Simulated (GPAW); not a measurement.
## SnP in GPAW: convergence with plane-wave cutoff (eV)

SnP:

```
Sn P
1.0
     0.00000    2.77934    2.77934
     2.77934    0.00000    2.77934
     2.77934    2.77934    0.00000
Sn P
1 1
Direct
  0.50000 0.50000 0.50000
  0.00000 0.00000 0.00000
```

The cell comes from a database or a generator and needn't be the stable form of this composition.

- Program: GPAW 26.7.0
- Task: convergence study
- Functional: LDA
- Potentials or basis: the program's PAW data sets (release 1.2.1) made for this functional
- Cutoff: 200 eV
- Basis: pw
- k mesh: 8 × 8 × 8
- Occupations: fermi-dirac, width 0.05 eV
- Spin: no spin polarisation

These are the settings of the first run; the series varies plane-wave cutoff (eV), with any setting tied to it.

Hardware: 1 thread of AMD EPYC 9R14 (Zen 4), on a shared host.

```
plane-wave cutoff (eV)  energy less the tightest run, at zero smearing (meV/atom)  pressure (GPa)  SCF cycles  CPU time (s)  peak memory (GiB)
                   200                                                     510.28          -11.16           9           2.9               0.12
                   250                                                     415.64           -4.98           9           3.2               0.13
                   300                                                     303.96           -8.05           9           3.5               0.13
                   350                                                     162.35           -7.98           9           5.2               0.13
                   400                                                      66.64           -6.30           9           4.7               0.14
                   500                                                       6.72           -4.08           9           7.5               0.14
                   600                                                       1.30           -3.70           9           8.7               0.16
                   800                                                       0.35           -3.69           9            13               0.18
                  1000                                                       0.00           -3.68           9            14                0.2
```

Against the tightest run, the energy stays within 1 meV/atom from 800 on; the pressure stays within 0.1 GPa from 600 on. The tightest run that finished is the yardstick and may itself not be fully converged.
